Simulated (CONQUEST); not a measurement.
# SiC (Moissanite 3C) (F-43m) in CONQUEST: further runs

The runs below take SiC (Moissanite 3C) through single point, with PBE.

All numbers are computed with CONQUEST 1.3; they aren't measurements. Logs are shortened: lines on timing, memory, paths and dates and some standing lists are left out, and cuts for length are marked.

## Step 1: Starting point

It takes space group F-43m (No. 216, cubic). The conventional cell has a = 4.358 Å, b = 4.358 Å, c = 4.358 Å, α = 90.00°, β = 90.00°, γ = 90.00°. Around Si (site symmetry -43m) lie 4 C at 1.89 Å. C (site symmetry -43m) is surrounded by 4 Si at 1.89 Å.

## Step 2: Single point, PBE

Conquest_input reads:

```
IO.Title SiC
IO.Coordinates coords.dat
IO.FractionalAtomicCoords T
IO.Iprint 2
IO.Iprint_init 1
General.NumberOfSpecies 2
General.PseudopotentialType hamann
AtomMove.TypeOfRun static
AtomMove.FullStress T
Grid.GridCutoff 120
DM.SolutionMethod diagon
Diag.MPMesh T
Diag.GammaCentred T
Diag.MPMeshX 9
Diag.MPMeshY 9
Diag.MPMeshZ 6
Diag.kT 0.00183747
minE.SCTolerance 1e-6
SC.MaxIters 100
IO.AtomChargeOutput T
%block ChemicalSpeciesLabel
1 28.090 Si
2 12.010 C
%endblock
```

coords.dat reads:

```
    5.8233258888     0.0000000000     0.0000000000
    0.0000000000     5.8233258888     0.0000000000
    0.0000000000     0.0000000000     8.2354264511
4
  0.0000000000   0.0000000000   0.0000000000 1 T T T
  0.5000000000   0.5000000000   0.5000000000 1 T T T
  0.0000000000   0.5000000000   0.2500000000 2 T T T
  0.5000000000   0.0000000000   0.7500000000 2 T T T
```

Potentials or basis: PseudoDojo NC PBE, SZ, grid cutoff 120 Ha.

Launch:

```sh
Conquest
```

What it wrote:

```text
Simulation cell dimensions:     5.8233 a0 x     5.8233 a0 x     8.2354 a0

      Atomic coordinates (a0)
         Atom         X         Y         Z  Species
            1    0.0000    0.0000    0.0000        1
            2    2.9117    2.9117    4.1177        1
            3    0.0000    2.9117    2.0589        2
            4    2.9117    0.0000    6.1766        2

         Monkhorst-Pack mesh:   9 x   9 x   6 gamma-centred
        This calculation includes non-local pseudopotentials,
         with a maximum core radius of      7.12043063

    Job title: SiC
    Job to be run: static calculation

[... 5 lines left out ...]
      Using Fermi-Dirac smearing

    Integration grid size:     32 x   32 x   48

    Integration grid spacing:  0.182 a0 x 0.182 a0 x 0.172 a0

    Number of species:  2
    --------------------------------------------------------
    |   #  mass (au)  Charge (e)  SF Rad (a0)  NSF  Label  |
    --------------------------------------------------------
    |   1     28.090       4.000        7.461    4  Si     |
    |   2     12.010       4.000        6.551    4  C      |
    --------------------------------------------------------
          SCF tolerance:                 0.00000100
          SCF iterations:               100

    The functional used will be GGA PBE96

           radial cut-off to be used is taken to be max PAO cut-off radius for this species:    7.120431

           greatest ang. mom. for making density from PAOs:  1

           radial cut-off to be used is taken to be max PAO cut-off radius for this species:    6.247137

           greatest ang. mom. for making density from PAOs:  1
    Minimum blocs/proc is      768. Maximum blocs/proc is      768
    set_atom_dens: In set_atomic_density, electrons :      16.000000000000
 matrix_size & matrix_size_padH =           16          16

    Screened ion int: energy:     -12.690105670490 Ha

    new_SC_potl: Starting.  Tolerance:  0.10000E-05

    PulayMixSC: Starting Pulay mixing, A_up =  0.500 A_dn =  0.500
    PulayMixSC: Spin non-polarised calculation.
          Harris-Foulkes Energy            :       -20.494714746735330 Ha
          (TS=0 as O(N) or entropic contribution is negligible)
          DFT Total Energy                 :       -20.196908104741965 Ha
          Total number of electrons        :        16.000000000000380
    PulayMixSC: Pulay iteration     1 residual:              0.15867E-01
          Harris-Foulkes Energy            :       -20.366403315771365 Ha
          (TS=0 as O(N) or entropic contribution is negligible)
          DFT Total Energy                 :       -20.359477479978153 Ha
          Total number of electrons        :        15.999998647802753
    PulayMixSC: Pulay iteration     2 residual:              0.35139E-02
          Harris-Foulkes Energy            :       -20.363411420762905 Ha
          (TS=0 as O(N) or entropic contribution is negligible)
          DFT Total Energy                 :       -20.363376411653569 Ha
          Total number of electrons        :        15.999996075627667
    PulayMixSC: Pulay iteration     3 residual:              0.11353E-02
          Harris-Foulkes Energy            :       -20.363379711615934 Ha
          (TS=0 as O(N) or entropic contribution is negligible)
          DFT Total Energy                 :       -20.363378714223209 Ha
          Total number of electrons        :        15.999993350118043
    PulayMixSC: Pulay iteration     4 residual:              0.31128E-04
          Harris-Foulkes Energy            :       -20.363379228742406 Ha
          (TS=0 as O(N) or entropic contribution is negligible)
          DFT Total Energy                 :       -20.363379222147984 Ha
          Total number of electrons        :        15.999993415086156
    PulayMixSC: Pulay iteration     5 residual:              0.44762E-05
          Harris-Foulkes Energy            :       -20.363379224959488 Ha
          (TS=0 as O(N) or entropic contribution is negligible)
          DFT Total Energy                 :       -20.363379224948545 Ha
          Total number of electrons        :        15.999993433044212
    PulayMixSC: Pulay iteration     6 residual:              0.58141E-07
    PulayMixSC: Reached SCF tolerance of  0.58141E-07 after      6 iterations
      | Number of electrons      =        15.999993
      |* band energy as 2Tr[K.H] =        -7.553185239448229 Ha
      |  screened ion-ion energy =       -12.690105670490182 Ha
      |  Ha correction           =        -0.716403338073653 Ha
      |  XC correction           =         0.596314040291110 Ha
      |* Harris-Foulkes energy   =       -20.363379224959488 Ha
      |* DFT total energy        =       -20.363379224948545 Ha
      |  estimated accuracy      =        -0.000000000010942 Ha

    force: Forces on atoms (Ha/a0)
    force:  Atom   X              Y              Z
    force:     1   0.0000000000   0.0000000000   0.0000000000
    force:     2  -0.0000000000   0.0000000000  -0.0000000000
    force:     3   0.0000000000   0.0000000000   0.0000000000
    force:     4  -0.0000000000   0.0000000000   0.0000000000

    force: Maximum force :        0.00000000(Ha/a0) on atom         4 in z direction
    force: Force Residual:        0.00000000 Ha/a0
    force: Total stress:        -26.56897279     0.00000000     0.00000000 GPa
                             0.00000000   -26.56897279     0.00000000
                             0.00000000    -0.00000000   -26.93664289
    force: Average pressure:     26.69152949 GPa

    force: Finished force
    get_E_and_F: Change in energy during last step of electronic optimisation:  0.37829E-08

    BIBLIOGRAPHY: Please consider citing the following references in the conquest.bib file

    CONQUEST:         Bowler2002pt, Miyazaki2004, Nakata2020
    Basis:            Bowler2019
    DM:               Bowler:2006xr
    Pseudopotentials: Hamann2013, Bowler2019
    XC functional:    Perdew1996
```

Wall time 6.9 s (1 thread of AMD EPYC 9R45 (Zen 5), shared host); peak memory 0.19 GiB.

What came out:

```
Free energy            : -554.1158 eV
Pressure               : 26.7 GPa
Band gap on the k mesh : 3.98 eV
Mulliken charges       : Si +0.94; C -0.94 e
```

Caveat: the atomic basis is small; Mulliken charges move with the basis; so large a pressure means that the cell lies far from this level's equilibrium, or that cutoff or potentials fall short; an odd mesh through Γ misses points on the zone boundary, where band edges often lie; the basis of atomic orbitals isn't converged, which shifts pressures, moduli and gaps; the run breaks the cell's symmetry a little. Expect the measured gap to be larger: semilocal functionals such as PBE lack the derivative discontinuity.

## Step 3: Single point, PBE (atoms moved at random, drawn with an rms of 0.05 Å)

Conquest_input is that of step 2.

coords.dat reads:

```
    5.8233258888     0.0000000000     0.0000000000
    0.0000000000     5.8233258888     0.0000000000
    0.0000000000     0.0000000000     8.2354264511
4
  0.4964580000   0.5237340000   0.4992630000 1 T T T
  0.9964580000   0.0237340000   0.9992630000 1 T T T
  0.0059305000   0.5190265000   0.2640265000 2 T T T
  0.5059305000   0.0190265000   0.7640265000 2 T T T
```

Potentials or basis: PseudoDojo NC PBE, DZP, grid cutoff 120 Ha.

Launch:

```sh
Conquest
```

Wall time 49 s (1 thread of AMD EPYC 9R45 (Zen 5), shared host); peak memory 0.56 GiB.

Results (log left out):

- Free energy: -558.0854 eV
- Pressure: 6.6 GPa
- Largest force: 1.520 eV/Å
- Band gap on the k mesh: 0.99 eV
- Mulliken charges: Si +0.37; C -0.37 e

Forces on the atoms (eV/Å):
```
Si   0.733 -0.224  1.312
Si   0.733 -0.224  1.312
C   -0.735  0.221 -1.312
C   -0.735  0.221 -1.312
```

Caveat: Mulliken charges move with the basis; an odd mesh through Γ misses points on the zone boundary, where band edges often lie; the basis of atomic orbitals isn't converged, which shifts pressures, moduli and gaps.
